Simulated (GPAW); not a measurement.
KF (Carobbiite):

```
K F
1.0
     0.00000    2.67185    2.67185
     2.67185    0.00000    2.67185
     2.67185    2.67185    0.00000
K F
1 1
Direct
  0.00000 0.00000 0.00000
  0.50000 0.50000 0.50000
```

```yaml
Program: GPAW 26.7.0
Task: relaxation of cell and atoms
Functional: PBEsol
Dispersion: D3(BJ)+ATM
Potentials_or_basis: PAW data sets generated in the run's folder for this functional
Cutoff: 800 eV
Basis: pw
k_mesh: 9 × 9 × 9
Occupations: fermi-dirac, width 0.05 eV
Spin: no spin polarisation
```

At the start: pressure -2.8 GPa; volume 19.07 Å³/atom.

Q: How do energy, volume and symmetry change on relaxing?

A: Over 4 steps the energy falls by 6.1 meV/atom and the volume is 17.58 Å³/atom (-7.8 %); space group Fm-3m (No. 225, to 0.05 Å).

The path:
| step | energy change (eV) | largest force (eV/Å) | pressure (GPa) | volume (Å³) |
| --- | --- | --- | --- | --- |
| 1 | 0.0000 | 0.0000 | -2.76 | 38.15 |
| 2 | -0.0030 | 0.0000 | -2.57 | 37.88 |
| 3 | -0.0093 | 0.0000 | 0.44 | 34.76 |
| 4 | -0.0122 | 0.0000 | -0.05 | 35.16 |

Final structure:
```
CELL_PARAMETERS angstrom
0.00000 2.60030 2.60030
2.60030 0.00000 2.60030
2.60030 2.60030 0.00000
ATOMIC_POSITIONS crystal
K 0.00000 0.00000 0.00000
F 0.50000 0.50000 0.50000
```

Caveat: the real-space grid changes only in steps as the cell moves.

Time and hardware: a run of the GPAW calculation behind this (2 atoms in its input) took 69 s on one thread of Arm Neoverse V1. The host was shared with other jobs.
